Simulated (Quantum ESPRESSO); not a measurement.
**CdTe under changes of volume**

One of the cells (35.334 Å³/atom); the others are scaled copies at fixed shape and fractional positions:

```
CELL_PARAMETERS angstrom
4.63327 0.00000 0.00000
-2.31663 4.01253 0.00000
0.00000 0.00000 7.60243
ATOMIC_POSITIONS crystal
Te 0.66667 0.33333 0.87464
Te 0.33333 0.66667 0.37464
Cd 0.66667 0.33333 0.50036
Cd 0.33333 0.66667 0.00036
```

Measurements of this composition are mostly on another form, of space group No. 216.

```yaml
Program: Quantum ESPRESSO 7.5
Functional: LDA
Potentials_or_basis: GBRV 1.5 LDA
Cutoff: 612 eV
Density_cutoff: 4898 eV
k_mesh: 7 × 7 × 4
Occupations: fermi-dirac, width 0.05 eV
Spin: no spin polarisation
```

| volume (Å³/atom) | energy over the lowest point (meV/atom) | pressure (GPa) | gap on the mesh (eV) |
| --- | --- | --- | --- |
| 33.214 | 0.00 | -0.1 | 0.61 |
| 33.921 | 2.33 | -1.0 | 0.55 |
| 34.628 | ? | ? | ? |
| 35.334 | 18.05 | -2.5 | 0.43 |
| 36.041 | 30.58 | -3.2 | 0.37 |
| 36.748 | 45.71 | -3.7 | 0.31 |
| 37.454 | 63.16 | -4.2 | 0.26 |

Question: What does the run at 34.628 Å³/atom give?

Answer: Energy over the lowest point 8.50 meV/atom; pressure -1.8 GPa; gap on the mesh 0.49 eV.

Worked out: A Birch-Murnaghan fit of order 3 (a polynomial in V^(-2/3)) to the other rows has its minimum at 33.17 Å³/atom, just outside them, with B0 = V·E''(V) = 47 GPa and B' = 4.9 at fixed shape and positions, which overstates the stiffness. It gives 8.51 meV/atom at 34.628 Å³/atom, against the run's 8.50, and -dE/dV = -1.8 GPa, against -1.8. A straight line through the other rows of the gap, of slope -2.94 eV per unit of ln V (its deformation potential), gives 0.49 eV, against the run's 0.49.

Energies are extrapolated to zero smearing.

Caveats: spin-orbit coupling is left out, which moves the levels of the heavy elements.

Cost: 7 timed runs behind this (LDA single point; inputs of 4 atoms) needed 39 to 45 s of wall time each (median 41 s), on 2 MPI ranks of Arm Neoverse V1. Launch command: `OMP_NUM_THREADS=1 mpirun -n 2 pw.x -nk 2 -in pw.in > pw.out`. The hosts were shared, so the times are rough.
